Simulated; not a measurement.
# KMnF3 (Pm-3m): notebook, part 2 of 2

The steps go on from the part before.

## (5) Relaxation of cell and atoms, PBEsol+U, collinear spin, ferromagnetic start

input.yaml reads:

```yaml
crystal:
  lattice:
    - [4.1893, 0.0, 0.0]
    - [0.0, 4.1893, 0.0]
    - [0.0, 0.0, 4.1893]
  atoms:
    - { symbol: Mn, position: [0.0, 0.0, 0.0], spin: 4.0 }
    - { symbol: K, position: [0.5, 0.5, 0.5] }
    - { symbol: F, position: [0.0, 0.0, 0.5] }
    - { symbol: F, position: [0.0, 0.5, 0.0] }
    - { symbol: F, position: [0.5, 0.0, 0.0] }
hamiltonian:
  xc: pbesol
  pseudopotentials: { kind: paw }
  hubbard: { sites: [{ species: Mn, l: d, u_eff: 4.0 }] }
magnetization:
  spin_polarized: true
kpoints:
  mp_grid: { grid: [6, 6, 6] }
scf:
  occupations: { method: fermi_dirac, width: 0.05 }
output:
  forces: true
  stress: true
  eigenvalues: true
relax:
  f_tol: 0.01
  max_steps: 40
  cell: { stress_tol: 0.05 }
```

Potentials or basis: built-in PAW.

On the command line:

```bash
$ dft run input.yaml --threads 2 --pin off --max-ram 5632MiB --backend cpu --events-out ev --progress --plain --runs-dir out
```

What it wrote:

```text
Warning: RAYON_NUM_THREADS=2 ignored (pool sized by the plan → 2); use --threads N
Mn: projections on atomic orbitals take those of the free atom [Ne] 3s2 3p6 3d5 4s2, of charge +0.00 (hamiltonian.pseudopotentials.projection_atoms); the dataset's partial waves leave at most 9.0e-7 of an orbital's norm unspanned inside its sphere
K: projections on atomic orbitals take those of the free atom [Ne] 3s2 3p6 4s1, of charge +0.00 (hamiltonian.pseudopotentials.projection_atoms); the dataset's partial waves leave at most 2.3e-7 of an orbital's norm unspanned inside its sphere
F: projections on atomic orbitals take those of the free atom [He] 2s2 2p5, of charge +0.00 (hamiltonian.pseudopotentials.projection_atoms); the dataset's partial waves leave at most 1.6e-8 of an orbital's norm unspanned inside its sphere
Engine: dft, x86_64-unknown-linux-gnu
Pseudopotentials: kind: paw
Pseudopotential: Mn, paw, valence charge 15, recommended cutoff 420 eV (normal), Mn.paw
Pseudopotential: K, paw, valence charge 9, recommended cutoff 420 eV (normal), K.paw
Pseudopotential: F, paw, valence charge 7, recommended cutoff 420 eV (normal), F.paw
[... 238 lines left out ...]
  k-point 19 ↓: bands = ["-69.3194", "-38.3104", "-38.3104", "-38.3104", "-23.2601", "-16.7206", "-16.7206", "-16.7206", "-6.9349", "-6.9349", "-6.9349", "-0.7568", "0.9548", "0.9548", "1.0330", "1.0330", "1.0330", "2.5389", "2.5389", "2.5389", "11.1597", "11.1597", "11.1597", "12.4185", "12.4185", "12.4550", "12.4550", "12.4550", "15.0241", "15.8123"]
--- Relaxed structure (4 steps of the walk, 4 accepted, 2 SCFs on fresh bases) ---
  F+E_penalty+E_count = -7789.70008015 eV   max|allowed force component| = 3.492e-30 eV/Å   (the final SCF, on the basis selected at the relaxed cell)
  cell:  # Å, volume = 74.4591 Å³
    - [4.207000001466337, 1.930945386950744e-34, 1.6049416203226964e-34]
    - [3.2148986832089014e-34, 4.207000001466337, 1.6049416203226965e-35]
    - [1.6049416203226964e-34, 8.024708101613482e-36, 4.207000001466337]
  atoms:
    - { symbol: Mn, position: [2.3944060169950424e-36, -2.035245114161419e-37, -1.1972030068447993e-38] }
    - { symbol: K, position: [0.5, 0.5, 0.5] }
    - { symbol: F, position: [1.9155248135491523e-36, -2.6338466188555956e-37, 0.5] }
    - { symbol: F, position: [1.9155248135519827e-36, 0.5, -1.3169233092278858e-37] }
    - { symbol: F, position: [0.5, -2.6338466186073375e-37, -1.3169233092191693e-37] }
```

occupation_matrices:

```text
# The occupation matrices of the corrected shells as a run of the program 0.0.0 ended. An entry of
# hamiltonian.hubbard.sites starts from them by `starting_ns: <path of this file>`, where that key's refused
# combinations let it.
# Free energy -7789.700080 eV.
# projection_atom_Mn: [Ne] 3s2 3p6 3d5 4s2
[... 28 lines left out ...]
    matrix:
      - [0.07034133577228124, -3.501925293736727e-22, -3.7886862243289836e-22, -4.564375316467495e-18, 1.3575307228134832e-20]
      - [1.343873365134928e-21, 0.02580862334392791, -2.025823742875274e-21, 1.7214013583627997e-21, 1.3921821075272238e-21]
      - [2.1622302193300027e-21, -2.025823742875274e-21, 0.025808623343927913, -8.645263874613602e-22, -1.289110372936745e-21]
      - [-4.347534881970394e-18, -1.6667304306544015e-21, -4.252658176478562e-21, 0.07034133577228123, -3.3379116576264797e-22]
      - [1.3575307228134832e-20, 1.3921821075272238e-21, -1.289110372936745e-21, 8.97253078645022e-23, 0.025808623343927913]
```

It took 8.6 s on 2 threads of AMD EPYC 9R45 (Zen 5), shared host; peak memory 0.51 GiB.

Results:

```
Free energy                            : -7789.7001 eV
Relaxed volume                         : 14.89 Å³/atom
Relaxed cell                           : a = 4.207 Å, b = 4.207 Å, c = 4.207 Å, α = 90.00°, β = 90.00°, γ = 90.00°
Space group after relaxing (to 0.05 Å) : Pm-3m (No. 221)
Energy gained by relaxing              : 0.5 meV/atom
Ionic steps                            : 7
Pressure after relaxing                : 0.0 GPa
Band gap on the k mesh                 : 2.48 eV, indirect (least direct gap 5.03 eV)
Net moment                             : 5.00 μB per cell
Absolute moment                        : 5.00 μB per cell
Site moments                           : Mn +4.22; K +0.00; F +0.05 μB
```

Step by step:
| step | energy change (eV) | largest force (eV/Å) | volume (Å³) |
| --- | --- | --- | --- |
| 1 | 0.0000 | 0.0000 | 73.52 |
| 2 | -0.0001 | 0.0000 | 74.12 |
| 3 | 0.0005 | 0.0000 | 74.37 |
| 4 | -0.0023 | 0.0000 | 74.37 |
| 5 | -0.0021 | 0.0000 | 74.46 |
| 6 | -0.0026 | 0.0000 | 74.46 |
| 7 | -0.0026 | 0.0000 | 74.46 |

Final structure:
```yaml
crystal:
  lattice:
    - [4.20700, 0.00000, 0.00000]
    - [0.00000, 4.20700, 0.00000]
    - [0.00000, 0.00000, 4.20700]
  atoms:
    - { symbol: Mn, position: [0.00000, 0.00000, 0.00000] }
    - { symbol: K, position: [0.50000, 0.50000, 0.50000] }
    - { symbol: F, position: [0.00000, 0.00000, 0.50000] }
    - { symbol: F, position: [0.00000, 0.50000, 0.00000] }
    - { symbol: F, position: [0.50000, 0.00000, 0.00000] }
```

Levels at points of the mesh, in eV from the valence-band top:
Spin up:
```
              k point  band 23  band 24  band 25  band 26  band 27  band 28
   (0.00, 0.00, 0.00)    -3.60    -2.88    -2.88     2.48     6.51     6.51
  (0.00, 0.00, -0.50)    -2.42    -2.42    -1.35     5.44     5.69     7.35
 (0.00, -0.50, -0.50)    -2.22    -2.20     0.00     6.48     7.57     7.70
(-0.50, -0.50, -0.50)    -2.14     0.00     0.00     6.33     6.33     6.33
```
Spin down:
| k point | band 16 | band 17 | band 18 | band 19 | band 20 | band 21 | band 22 | band 23 | band 24 | band 25 |
| --- | --- | --- | --- | --- | --- | --- | --- | --- | --- | --- |
| (0.00, 0.00, 0.00) | -3.74 | -3.74 | -3.58 | -3.58 | -3.58 | 3.10 | 4.56 | 4.56 | 4.56 | 5.18 |
| (0.00, 0.00, -0.50) | -4.00 | -4.00 | -3.92 | -3.70 | -3.70 | 4.65 | 5.04 | 5.04 | 5.15 | 5.22 |
| (0.00, -0.50, -0.50) | -4.11 | -4.11 | -4.00 | -4.00 | -3.26 | 5.03 | 5.03 | 5.23 | 5.33 | 6.64 |
| (-0.50, -0.50, -0.50) | -4.75 | -4.75 | -3.24 | -3.24 | -3.24 | 5.38 | 5.38 | 5.38 | 6.64 | 6.64 |

Eigenvalues of the final occupation matrices:
| site | spin | trace | eigenvalues |
| --- | --- | --- | --- |
| site 1 | 1 | 4.99 | 0.99 0.99 1.00 1.00 1.00 |
| site 1 | 2 | 0.22 | 0.03 0.03 0.03 0.07 0.07 |

Caveat: the magnetic or orbital state may not be the lowest; the plane-wave basis is chosen anew once the cell has moved, so the energies of steps on either side of that aren't comparable; the pressure holds a Pulay correction of +0.5 GPa for the finite cutoff; a cell with one magnetic atom can't hold antiferromagnetic order, which such compounds often take; the PAW data sets come from PBE, with cores solved anew for the run's functional, which leaves a small shift of forces and pressure.

## (6) Relaxation of cell and atoms, PBEsol+U, collinear spin, ferromagnetic start

Edit input.yaml of step 5 so:

```diff
@@ -14,3 +14,3 @@
   pseudopotentials: { kind: paw }
-  hubbard: { sites: [{ species: Mn, l: d, u_eff: 4.0 }] }
+  hubbard: { sites: [{ species: Mn, l: d, u_eff: 5.0 }] }
 magnetization:
@@ -25,2 +25,6 @@
   eigenvalues: true
+  write_density: true
+  write_potential: true
+  elf: true
+  volumetric_format: npy
 relax:
```

Potentials or basis: built-in PAW.

On the command line:

```bash
$ dft run input.yaml --threads 2 --pin off --max-ram 5632MiB --backend cpu --events-out ev --progress --plain --runs-dir out
```

Run time: 9.2 s. Hardware: 2 threads of AMD EPYC 9R45 (Zen 5), shared host; peak memory 0.52 GiB.

It converged, with:

| Quantity | Value |
| --- | --- |
| Free energy | -7789.5946 eV |
| Relaxed volume | 14.96 Å³/atom |
| Relaxed cell | a = 4.213 Å, b = 4.213 Å, c = 4.213 Å, α = 90.00°, β = 90.00°, γ = 90.00° |
| Space group after relaxing (to 0.05 Å) | Pm-3m (No. 221) |
| Energy gained by relaxing | 1.0 meV/atom |
| Ionic steps | 7 |
| Pressure after relaxing | 0.0 GPa |
| Band gap on the k mesh | 2.77 eV, indirect (least direct gap 5.57 eV) |
| Net moment | 5.00 μB per cell |
| Absolute moment | 5.00 μB per cell |
| Site moments | Mn +4.23; K +0.00; F +0.05 μB |

Step by step:
| step | energy change (eV) | largest force (eV/Å) | volume (Å³) |
| --- | --- | --- | --- |
| 1 | 0.0000 | 0.0000 | 73.52 |
| 2 | -0.0012 | 0.0000 | 74.33 |
| 3 | -0.0005 | 0.0000 | 74.68 |
| 4 | -0.0051 | 0.0000 | 74.68 |
| 5 | -0.0047 | 0.0000 | 74.80 |
| 6 | -0.0050 | 0.0000 | 74.80 |
| 7 | -0.0050 | 0.0000 | 74.80 |

Final structure:
```yaml
crystal:
  lattice:
    - [4.21339, 0.00000, 0.00000]
    - [0.00000, 4.21339, 0.00000]
    - [0.00000, 0.00000, 4.21339]
  atoms:
    - { symbol: Mn, position: [0.00000, 0.00000, 0.00000] }
    - { symbol: K, position: [0.50000, 0.50000, 0.50000] }
    - { symbol: F, position: [0.00000, 0.00000, 0.50000] }
    - { symbol: F, position: [0.00000, 0.50000, 0.00000] }
    - { symbol: F, position: [0.50000, 0.00000, 0.00000] }
```

Levels at points of the mesh, in eV from the valence-band top:
Spin up:
```tsv
k point	band 23	band 24	band 25	band 26	band 27	band 28
(0.00, 0.00, 0.00)	-3.33	-3.12	-3.12	2.77	6.83	6.83
(0.00, 0.00, -0.50)	-2.39	-2.39	-1.41	5.71	5.99	7.66
(0.00, -0.50, -0.50)	-2.37	-2.25	0.00	6.77	7.88	7.98
(-0.50, -0.50, -0.50)	-2.17	0.00	0.00	6.63	6.63	6.63
```
Spin down:
| k point | band 17 | band 18 | band 19 | band 20 | band 21 | band 22 | band 23 | band 24 |
| --- | --- | --- | --- | --- | --- | --- | --- | --- |
| (0.00, 0.00, 0.00) | -3.40 | -3.24 | -3.24 | -3.24 | 3.40 | 5.29 | 5.29 | 5.29 |
| (0.00, 0.00, -0.50) | -3.65 | -3.58 | -3.37 | -3.37 | 5.39 | 5.63 | 5.77 | 5.77 |
| (0.00, -0.50, -0.50) | -3.76 | -3.67 | -3.67 | -2.92 | 5.75 | 5.75 | 5.85 | 6.04 |
| (-0.50, -0.50, -0.50) | -4.39 | -2.91 | -2.91 | -2.91 | 6.10 | 6.10 | 6.10 | 6.98 |

Eigenvalues of the final occupation matrices:
```
  site  spin  trace               eigenvalues
site 1     1   4.99  1.00 1.00 1.00 1.00 1.00
site 1     2   0.20  0.02 0.02 0.02 0.07 0.07
```

Caveat: the magnetic or orbital state may not be the lowest; the plane-wave basis is chosen anew once the cell has moved, so the energies of steps on either side of that aren't comparable; the pressure holds a Pulay correction of +0.5 GPa for the finite cutoff; a cell with one magnetic atom can't hold antiferromagnetic order, which such compounds often take; the PAW data sets come from PBE, with cores solved anew for the run's functional, which leaves a small shift of forces and pressure. The state reached can hang on the start; a lower one may exist.

## (7) The runs side by side

```csv
U,gap on the mesh (eV),pressure (GPa),moment (μB),relaxed volume (Å³/atom)
Mn d U = 1 eV,1.45,0.0,5.00,14.69
Mn d U = 2 eV,1.82,0.0,5.00,14.75
Mn d U = 3 eV,2.17,0.0,5.00,14.82
Mn d U = 4 eV,2.48,0.0,5.00,14.89
Mn d U = 5 eV,2.77,0.0,5.00,14.96
```

Alike in all rows: task relaxation of cell and atoms; level PBEsol+U; potentials or basis built-in PAW; spin collinear, ferromagnetic start; cell relaxed; k mesh 6 × 6 × 6; cutoff (eV) 420; smearing fermi-dirac 0.05 eV.

Caveats: the magnetic or orbital state may not be the lowest; the plane-wave basis is chosen anew once the cell has moved, so the energies of steps on either side of that aren't comparable; a cell with one magnetic atom can't hold antiferromagnetic order, which such compounds often take; the PAW data sets come from PBE, with cores solved anew for the run's functional, which leaves a small shift of forces and pressure.

Absolute energies hang on the potentials; compare differences alone.

## (8) How close it comes

Step 2. The cell as given is a measured one (14.70 Å³/atom); PBEsol+U puts the equilibrium volume -0.1 % from it, thermal expansion not counted.

Step 3. The cell as given is a measured one (14.70 Å³/atom); PBEsol+U puts the equilibrium volume +0.3 % from it, thermal expansion not counted.

Step 4. The cell as given is a measured one (14.70 Å³/atom); PBEsol+U puts the equilibrium volume +0.8 % from it, thermal expansion not counted.

Step 5. The cell as given is a measured one (14.70 Å³/atom); PBEsol+U puts the equilibrium volume +1.3 % from it, thermal expansion not counted.

Step 6. The cell as given is a measured one (14.70 Å³/atom); PBEsol+U puts the equilibrium volume +1.7 % from it, thermal expansion not counted.
